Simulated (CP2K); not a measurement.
NiO2:

```
Ni O
1.0
     2.79878    0.00000    0.00000
    -1.39939    2.42382    0.00000
     0.00000    0.00000    4.61827
Ni O
1 2
Direct
  0.00000 0.00000 0.50000
  0.33333 0.66667 0.29396
  0.66667 0.33333 0.70604
```

The cell comes from a database or a generator and needn't be the stable form of this composition.

- Program: CP2K 2026.2
- Task: single point
- Functional: PBE
- Potentials or basis: GTH_POTENTIALS Ni GTH-PBE-q18; POTENTIAL_UZH O GTH-PBE-q6; TZVP-MOLOPT-SR-GTH, TZVP-MOLOPT-PBE-GTH basis
- Density cutoff: 8163 eV
- k mesh: 11 × 11 × 6
- Occupations: fermi-dirac, width 0.05 eV
- Spin: collinear spin, ferromagnetic start
- Starting moments: [1.0, 0.0, 0.0] μB

On this cell: pressure 4.1 GPa; largest force 0.157 eV/Å; net moment 0.00 μB per cell.

The same run follows on a disturbed copy (atoms moved at random, drawn with an rms of 0.05 Å):

```
Ni O
1.0
     2.79878    0.00000    0.00000
    -1.39939    2.42382    0.00000
     0.00000    0.00000    4.61827
Ni O
1 2
Cartesian
  0.0220 0.0614 2.2762
  -0.0335 1.6436 1.3483
  1.4425 0.8056 3.2880
```

Task: What changes?

Result: The energy moves by +26.6 meV/atom; pressure 2.6 GPa; largest force 1.753 eV/Å; net moment 0.00 μB per cell.

Forces in eV/Å, atoms in the order of the input:
```
Ni  -0.453 -1.064  1.317
O    0.753  0.409 -0.516
O   -0.298  0.666 -0.840
```

Stress tensor (GPa, compression positive):
```
 4.20 -1.99 -5.08
-1.99  3.74  1.50
-5.08  1.50 -0.19
```

Caveats: the basis of atomic orbitals isn't converged, which shifts pressures, moduli and gaps.

Of two timed runs behind this (PBE single point; inputs of 3 atoms), the shorter took 5.6 min of wall time and the longer 9.3 min, on 2 threads of Arm Neoverse V1. Launch command: `OMP_NUM_THREADS=2 cp2k.psmp -i nio2_scf.inp -o nio2_scf.out`. The hosts were shared, so the times are rough.
